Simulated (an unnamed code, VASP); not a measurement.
# BaSi2: VASP beside the unnamed code

Contents of INCAR:

```
ALGO     = Normal         # electronic algorithm
EDIFF    = 1E-7           # SCF threshold, eV
ENCUT    = 520            # plane-wave cutoff, eV
GGA      = PE             # functional
ISIF     = 2              # what is computed and relaxed
ISMEAR   = 0              # smearing method
LASPH    = True           # aspherical terms in the spheres
LCHARG   = True           # write CHGCAR
LELF     = True           # ELF
LREAL    = False          # projectors in reciprocal space
LVHAR    = True         
LWAVE    = False          # write WAVECAR
NBANDS   = 16             # bands
NELM     = 100            # most SCF steps
PREC     = Accurate       # precision mode
SIGMA    = 0.1            # smearing width, eV
```

Contents of KPOINTS:

```
k-points
0
Gamma
  6 6 4
```

File POSCAR:

```
BaSi2
1.0
    4.3359202741      0.0000000000      0.0000000000
   -2.1679601371      3.7550171062      0.0000000000
    0.0000000000      0.0000000000      5.6520696454
Ba Si
1 2
Direct
    0.0000000000      0.0000000000      0.0000000000
    0.6666666700      0.3333333300      0.6035410000
    0.3333333300      0.6666666700      0.3964590000
```

Input for the unnamed code:

```yaml
crystal:
  lattice:
    - [4.3359202741, 0.0, 0.0]
    - [-2.1679601371, 3.7550171062, 0.0]
    - [0.0, 0.0, 5.6520696454]
  atoms:
    - { symbol: Ba, position: [0.0, 0.0, 0.0] }
    - { symbol: Si, position: [0.66666667, 0.33333333, 0.603541] }
    - { symbol: Si, position: [0.33333333, 0.66666667, 0.396459] }
basis:
  ecutwfc: 420
kpoints:
  mp_grid: { grid: [6, 6, 4] }
hamiltonian:
  xc: pbe
scf:
  occupations: { method: gaussian, width: 0.1 }
output:
  forces: true
  stress: true
  eigenvalues: true
```

Alike in both runs: task single point; functional PBE; k mesh 6 × 6 × 4; occupations gaussian, width 0.1 eV; no spin polarisation.

|  | VASP | unnamed code |
| --- | --- | --- |
| version | VASP 6.6.1 | unnamed code |
| potentials or method | VASP PAW PBE potentials, release 64 (Ba_sv, Si) | scalar-relativistic, plane waves, PAW |
| plane-wave cutoff (eV) | 520 | 420 |
| valence electrons in the cell | 18 | 18 |

The unnamed code gave:

| Item | Value |
| --- | --- |
| gap on the k mesh at the Fermi level (eV) | 0.18 |
| least direct gap on the mesh (eV) | 0.70 |
| pressure (GPa) | -5.6 |
| largest component of the traceless stress (GPa) | 0.78 |
| rms of the force components (eV/Å) | 0.697 |

Question: What did VASP give for the same quantities?

Answer: gap on the k mesh at the Fermi level (eV): 0.17; least direct gap on the mesh (eV): 0.63; pressure (GPa): -5.3; largest component of the traceless stress (GPa): 0.74; rms of the force components (eV/Å): 0.716.

Atom by atom the forces differ by 0.019 eV/Å (rms over components). With one functional, cell and mesh, what is left measures potentials, basis and numerics.

Caveats: spin-orbit coupling is left out, which moves the levels of the heavy elements; forces of over 1 eV/Å show positions far from the minimum, so gaps and moduli don't describe the material at rest. A k mesh can miss the band edges.

Cost of the runs:

- unnamed code: 2.1 s of wall time on 1 thread (processor not recorded), started by `dft run input.yaml --threads 1 --pin off --max-ram 1331MiB --backend cpu --events-out ev --progress --plain --runs-dir out`.

Each time is that of a single run on a shared host, so it is rough. A run may also have computed things that aren't shown. The unnamed code was a development build.
